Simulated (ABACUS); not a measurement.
Crystal: AgO.

```xyz
2
Lattice="0.0000 2.4080 2.4080 2.4080 0.0000 2.4080 2.4080 2.4080 0.0000" Properties=species:S:1:pos:R:3 pbc="T T T"
Ag    0.0000    0.0000    0.0000
O     3.6120    3.6120    3.6120
```

| Property | Result |
| --- | --- |
| Program | ABACUS 3.10.1 |
| Task | single point |
| Functional | PBE |
| Potentials or basis | PseudoDojo NC SR 0.4.1 PBE standard |
| Cutoff | 1361 eV |
| Density cutoff | 5442 eV |
| Basis | DZP LCAO (the cutoffs set its grid) |
| k mesh | 10 × 10 × 10 |
| Occupations | fermi-dirac, width 0.05 eV |
| Spin | no spin polarisation |

On this cell: pressure 19.3 GPa; largest force zero by symmetry; band gap on the k mesh none (metal or under the smearing width).

The same run follows on a disturbed copy (atoms moved at random, drawn with an rms of 0.05 Å):

```
Ag O
1.0
     0.00000    2.40800    2.40800
     2.40800    0.00000    2.40800
     2.40800    2.40800    0.00000
Ag O
1 1
Direct
  0.01559 0.98792 0.98728
  0.74826 0.74393 0.74886
```

Question: What changes?

Answer: The energy (extrapolated to zero smearing) moves by +3.5 meV/atom; pressure 19.5 GPa; largest force 0.317 eV/Å; band gap on the k mesh none (metal or under the smearing width).

Forces in eV/Å, atoms in the order of the input:
```
Ag   0.232 -0.133 -0.170
O   -0.232  0.133  0.170
```

Stress tensor (GPa, compression positive):
```
19.43 -1.81 -1.19
-1.81 19.52  2.63
-1.19  2.63 19.49
```

Caveats: the atomic orbitals were generated for these runs and aren't a published set; the basis of atomic orbitals isn't converged, which shifts pressures, moduli and gaps; an odd number of electrons without spin polarisation forces a metal; a magnetic or distorted state may lie lower; so large a pressure means that the cell lies far from this level's equilibrium, or that cutoff or potentials fall short (some runs).

Time and hardware: of two timed runs behind this (PBE single point; inputs of 2 atoms), the shorter took 6.1 s of wall time and the longer 15 s, on 4 MPI ranks of AMD EPYC 7B13 (Zen 3). Launch command: `OMP_NUM_THREADS=1 mpirun -np 4 abacus > log`. The hosts were shared with other jobs, which can slow a run.
